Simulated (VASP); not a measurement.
Runs of VASP 6.6.1 on SrTe. All rows change the cell; the cell of one of them follows. It takes space group P4/mmm (No. 123, tetragonal). The conventional cell has a = 4.211 Å, b = 4.211 Å, c = 3.965 Å, α = 90.00°, β = 90.00°, γ = 90.00°. Sr (site symmetry 4/mmm) has 8 Te at 3.58 Å and 2 Sr at 3.97 Å as nearest neighbours. Te (site symmetry 4/mmm) has 8 Sr at 3.58 Å and 2 Te at 3.97 Å as nearest neighbours. The cell comes from a database or a generator and needn't be the stable form of this composition.

```csv
cell,gap on the mesh (eV),pressure (GPa)
"strain +0.030 along x and y, -0.030 along z, atoms carried along",(b),-2.6
"strain +0.000 along x and y, -0.030 along z, atoms carried along",(a),-0.7
"strain +0.030 along x and y, +0.000 along z, atoms carried along",0.21,-3.4
"strain -0.030 along x and y, +0.030 along z, atoms carried along",0.04,-0.7
```

Alike in all rows: task single point; level PBEsol; potentials or basis VASP PAW PBE potentials, release 64 (Sr_sv, Te); no spin polarisation; k mesh 8 × 8 × 8; cutoff (eV) 520; smearing gaussian 0.03 eV.

Problem. Estimate the missing entries.

Solution. (a) 0.05; (b) 0.12.

Caveats: the PAW data sets were made with another functional, which shifts forces and pressure a little; spin-orbit coupling is left out, which moves the levels of the heavy elements.

A k mesh can miss the band edges, and the runs leave out spin-orbit coupling on Sr, Te.

Timing: 4 timed runs behind this (PBEsol single point; inputs of 2 atoms) took 26 to 42 s of wall time each, on one MPI rank of Intel Xeon Platinum 8488C (Sapphire Rapids). Launch command: `mpirun -np 1 vasp_std > vasp.out`. The hosts were shared, so the times are rough.
